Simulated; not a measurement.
**Does this entry for NaCaAlSi2O7 lie near equilibrium?**

The cell is a Materials Project structure (computed, not necessarily an observed phase), atoms as given.

Space group Cmm2 (No. 35); a = 10.8863, b = 10.9174, c = 5.1082 Å.

```
site  Wyckoff  site symmetry       x       y       z
  Na       4d            .m.  0.3414  0.0000  0.5149
  Ca       4e            m..  0.5000  0.3355  0.4873
  Al       4c            ..2  0.2500  0.2500  0.0008
 Si7       4d            .m.  0.1417  0.0000  0.9540
 Si8       4e            m..  0.5000  0.1428  0.0455
 O11       4d            .m.  0.1348  0.0000  0.2675
 O12       4e            m..  0.5000  0.1536  0.7327
 O15       2b            mm2  0.5000  0.0000  0.1569
 O16       2a            mm2  0.0000  0.0000  0.8178
 O17       8f              1  0.6195  0.7912  0.1911
 O18       8f              1  0.7965  0.1215  0.8139
```

One atom of each set is listed; the run and its k-mesh use a cell of 24 atoms with edges of 7.71, 7.71, 5.11 Å.

Level of theory: DFT, PBE, plane waves and PAW, scalar-relativistic, 420 eV cutoff, Γ-centred 3×3×4 k-points, Fermi–Dirac smearing 0.02 eV.

**Question.** Do the atoms and the cell lie near the calculated equilibrium?

**Answer.** Nearly. The largest force is 0.25 eV/Å, on atom 8 (Si: 4 O at 1.60–1.66 Å), and the pressure is -0.2 GPa. Relaxing the atoms is still advisable, since electric field gradients respond to shifts of a few hundredths of an ångström.

Timing: the run behind this (24 atoms in its input) took 60 s on one thread of Arm Neoverse V2. The command was `dft run input.yaml --threads 1 --pin off --max-ram 2560MiB --backend cpu --events-out ev --progress --plain --runs-dir out`. The host was shared, and the program was a development build.
